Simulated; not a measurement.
# InGaAs₂ films: biaxial stress and wafer bow

Plane-wave DFT, r2SCAN, scalar-relativistic PAW potentials, cutoff 500 eV, no spin-orbit coupling; no spin polarisation. InGaAs₂ in space group P-4m2, a structure that wasn't matched to a measured phase, strained equally along a and b of the conventional cell, with c and the atoms relaxed within the symmetry (a film with c along the normal). Stress is the in-plane mean, tension positive.

| strain (%) | stress (GPa) | E − E(0) (meV/atom) |
| --- | --- | --- |
| -3.0 | -3.23 | 14.8 |
| -2.0 | -2.06 | 6.4 |
| -1.0 | -0.98 | 1.5 |
| +0.0 | 0.03 | 0.0 |
| +1.0 | ? | 1.6 |
| +2.0 | 1.82 | 6.0 |
| +3.0 | 2.63 | 13.1 |

Fit the stress, get the biaxial modulus and predict the missing row.

A parabola through the given rows is σ = 0.03 + 0.975 ε -0.0367 ε² GPa (ε in %), so M = dσ/dε = 98 GPa at zero. It predicts 0.97 GPa at +1.0 %; the run gave 0.95 GPa. The miss is 0.02 GPa, so the fit holds. The negative square term means that the film is stiffer in compression than in tension. The energies check it: E/V = Mε² at small strain, and a cubic fit with V = 25.54 Å³/atom gives M = 97 GPa, in agreement.

How much does a 100 nm film at +0.2 % strain bow a 300 mm Si(001) wafer 775 μm thick?

The fit, without its small constant, gives σ = 0.19 GPa. Stoney's formula, κ = 6σt_f/(M_s t_s²) with M_s = 180.5 GPa for Si(001) (literature), gives |κ| = 1.05×10⁻³ m⁻¹ and a bow κr²/2 = 11.8 μm at r = 150 mm, with the film side concave (tension pulls the edges up). This assumes a single-crystal or fully textured, unrelaxed film at 0 K.

Cost: about 12 core-minutes for the runs cited, on Intel Xeon Platinum 8488C (Sapphire Rapids) (shared hosts).

The film is much more compliant in-plane than the silicon beneath it, 98 against 180.5 GPa, as expected for the longer, weaker and more polar bonds of a III-V semiconductor. Free relaxation along the normal lowers the cost further, since part of the strain is taken up by bond bending instead of stretching. The stiffening in compression reflects bond anharmonicity: repulsion rises steeply as atoms approach, while the restoring force weakens as bonds lengthen. The energies show the same asymmetry at 2 and 3 % strain but not at 1 %, where tension costs slightly more; the small residual tension at zero strain probably outweighs the cubic term there.

The sign of the bow follows from the tensile strain chosen, not from epitaxy on silicon. InGaAs has the larger lattice constant, so a coherent film would be compressed and bend the wafer the other way; mild tension would more plausibly arise when a film relaxed at growth temperature cools and contracts more than the substrate.
